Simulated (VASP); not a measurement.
# Cu2O (Cuprite) (Pn-3m) in VASP: a series of runs, part 2 of 2

VASP 6.6.1.

## Step 3: Band structure, SCAN

File INCAR:

```
SYSTEM = Cu2O
  PREC = Accurate
  ENCUT = 520
  EDIFF = 1E-6
  ISMEAR = -1
  SIGMA = 0.05
  LREAL = .FALSE.
  LASPH = .TRUE.
  NELM = 100
  ALGO = Normal
  ISIF = 2
  LWAVE = .FALSE.
  LCHARG = .FALSE.
  LMAXMIX = 4
  METAGGA = SCAN
  LMIXTAU = .TRUE.
```

File KPOINTS:

```
regular mesh
0
G
  6 6 6
  0 0 0
```

File POSCAR:

```
Cu2O
1.0
    4.2600000000      0.0000000000      0.0000000000
    0.0000000000      4.2600000000      0.0000000000
    0.0000000000      0.0000000000      4.2600000000
Cu O
4 2
Direct
    0.7500000000      0.2500000000      0.7500000000
    0.7500000000      0.7500000000      0.2500000000
    0.2500000000      0.7500000000      0.7500000000
    0.2500000000      0.2500000000      0.2500000000
    0.5000000000      0.5000000000      0.5000000000
    0.0000000000      0.0000000000      0.0000000000
```

File KPOINTS_OPT:

```
path GXMGRX,MR
10
line-mode
reciprocal
 0.0000000000  0.0000000000  0.0000000000  G
 0.0000000000  0.5000000000  0.0000000000  X

 0.0000000000  0.5000000000  0.0000000000  X
 0.5000000000  0.5000000000  0.0000000000  M

 0.5000000000  0.5000000000  0.0000000000  M
 0.0000000000  0.0000000000  0.0000000000  G

 0.0000000000  0.0000000000  0.0000000000  G
 0.5000000000  0.5000000000  0.5000000000  R

 0.5000000000  0.5000000000  0.5000000000  R
 0.0000000000  0.5000000000  0.0000000000  X

 0.5000000000  0.5000000000  0.0000000000  M
 0.5000000000  0.5000000000  0.5000000000  R
```

Potentials or basis: VASP PAW PBE potentials, release 64 (Cu, O).

Started as:

```
cat potpaw_PBE.64/Cu/POTCAR potpaw_PBE.64/O/POTCAR > POTCAR
mpirun -np 1 vasp_std > vasp.out
```

Results (log left out):

```
Free energy             : -75.9785 eV
Pressure                : -1.5 GPa
Band gap on the k mesh  : 0.79 eV, direct
Band gap along the path : 0.79 eV, direct
```

Levels at the corners of the path, in eV from the valence-band top:
```tsv
point	band 26	band 27	band 28	band 29	band 30	band 31
Γ	0.00	0.00	0.00	0.79	1.49	1.49
X	-1.31	-0.36	-0.36	2.53	2.53	4.52
X	-1.31	-0.36	-0.36	2.53	2.53	4.52
M	-1.33	-0.65	-0.65	2.20	2.20	4.17
M	-1.33	-0.65	-0.65	2.20	2.20	4.17
Γ	0.00	0.00	0.00	0.79	1.49	1.49
Γ	0.00	0.00	0.00	0.79	1.49	1.49
R	-0.61	-0.61	-0.61	2.73	2.73	2.73
R	-0.61	-0.61	-0.61	2.73	2.73	2.73
X	-1.31	-0.36	-0.36	2.53	2.53	4.52
M	-1.33	-0.65	-0.65	2.20	2.20	4.17
R	-0.61	-0.61	-0.61	2.73	2.73	2.73
```

Caveat: the PAW data sets were made with another functional, which shifts forces and pressure a little.

## Step 4: Band structure, rSCAN

File INCAR:

```
  PREC = Accurate
  ENCUT = 520
  EDIFF = 1E-6
  ISMEAR = -1
  SIGMA = 0.05
  LREAL = False
  LASPH = True
  NELM = 80
  ALGO = Normal
  ISIF = 2
  LWAVE = False
  LCHARG = False
  LMAXMIX = 4
  METAGGA = RSCAN
  LMIXTAU = True
```

File KPOINTS:

```
regular mesh
0
Gamma
  6 6 6
```

POSCAR is that of step 3.

Edit KPOINTS_OPT of step 3 so:

```diff
@@ -1,3 +1,3 @@
 path GXMGRX,MR
-10
+20
 line-mode
```

Started as:

```
cat potpaw_PBE.64/Cu/POTCAR potpaw_PBE.64/O/POTCAR > POTCAR
mpirun -np 1 vasp_std > vasp.out
```

It converged, with:

```
Free energy             : -89.2004 eV
Pressure                : -0.2 GPa
Band gap on the k mesh  : 0.75 eV, direct
Band gap along the path : 0.75 eV, direct
```

Levels at the corners of the path, in eV from the valence-band top:
| point | band 24 | band 25 | band 26 | band 27 | band 28 | band 29 | band 30 | band 31 | band 32 | band 33 |
| --- | --- | --- | --- | --- | --- | --- | --- | --- | --- | --- |
| Γ | -1.65 | -1.65 | 0.00 | 0.00 | 0.00 | 0.75 | 1.51 | 1.51 | 8.47 | 8.47 |
| X | -1.77 | -1.28 | -1.28 | -0.38 | -0.38 | 2.52 | 2.52 | 4.53 | 4.53 | 7.92 |
| X | -1.77 | -1.28 | -1.28 | -0.38 | -0.38 | 2.52 | 2.52 | 4.53 | 4.53 | 7.91 |
| M | -1.55 | -1.29 | -1.29 | -0.65 | -0.65 | 2.21 | 2.21 | 4.15 | 4.15 | 7.25 |
| M | -1.55 | -1.29 | -1.29 | -0.65 | -0.65 | 2.21 | 2.21 | 4.15 | 4.15 | 7.25 |
| Γ | -1.65 | -1.65 | 0.00 | 0.00 | 0.00 | 0.75 | 1.51 | 1.51 | 8.47 | 8.47 |
| Γ | -1.65 | -1.65 | 0.00 | 0.00 | 0.00 | 0.75 | 1.51 | 1.51 | 8.47 | 8.47 |
| R | -1.71 | -0.94 | -0.60 | -0.59 | -0.59 | 2.75 | 2.75 | 2.75 | 5.25 | 5.25 |
| R | -1.71 | -0.94 | -0.60 | -0.59 | -0.59 | 2.75 | 2.75 | 2.75 | 5.25 | 5.25 |
| X | -1.77 | -1.28 | -1.28 | -0.38 | -0.38 | 2.52 | 2.52 | 4.53 | 4.53 | 7.93 |
| M | -1.55 | -1.29 | -1.29 | -0.65 | -0.65 | 2.21 | 2.21 | 4.15 | 4.15 | 7.25 |
| R | -1.71 | -0.94 | -0.60 | -0.59 | -0.59 | 2.75 | 2.75 | 2.75 | 5.25 | 5.25 |

Caveat: the PAW data sets were made with another functional, which shifts forces and pressure a little.

## Step 5: The runs side by side

```tsv
level	gap on the mesh (eV)	pressure (GPa)
r2SCAN	0.77	-0.1
SCAN	0.79	-1.5
rSCAN	0.75	-0.2
```

Alike in all rows: task band structure; potentials or basis VASP PAW PBE potentials, release 64 (Cu, O); no spin polarisation; cell as given; k mesh 6 × 6 × 6; cutoff (eV) 520; smearing fermi-dirac 0.05 eV.

On the cell as given the gap runs from 0.75 eV (rSCAN) to 0.79 eV (SCAN). The pressure there spans -1.5 GPa (SCAN) to -0.1 GPa (r2SCAN); a positive pressure means that this level wants a larger cell, a negative one a smaller.

Caveats: the PAW data sets were made with another functional, which shifts forces and pressure a little.

Absolute energies hang on the potentials; compare differences alone.

## Step 6: Against experiment

Step 2. Against the measured gap of Cu2O, 2.17 eV (direct; quoted in “Importance of surface oxygen vacancies for ultrafast hot carrier relaxation and transport in Cu2O”, 2021, arxiv:2103.03167), the calculated 0.77 eV is off by -1.40 eV. So large a miss can be the level of theory's own, or it may mean another phase, state or a wrong row. The value is that of r2SCAN, without temperature or zero-point motion.

Step 3. A measured gap of Cu2O is 2.17 eV (direct; quoted in “Importance of surface oxygen vacancies for ultrafast hot carrier relaxation and transport in Cu2O”, 2021, arxiv:2103.03167); the calculated 0.79 eV misses it by -1.38 eV. So large a miss can be the level of theory's own, or it may mean another phase, state or a wrong row. The value is that of SCAN, without temperature or zero-point motion.

Step 4. A measured gap of Cu2O is 2.17 eV (direct; quoted in “Importance of surface oxygen vacancies for ultrafast hot carrier relaxation and transport in Cu2O”, 2021, arxiv:2103.03167); the calculated 0.75 eV misses it by -1.42 eV. So large a miss can be the level of theory's own, or it may mean another phase, state or a wrong row. The value is that of rSCAN, without temperature or zero-point motion.
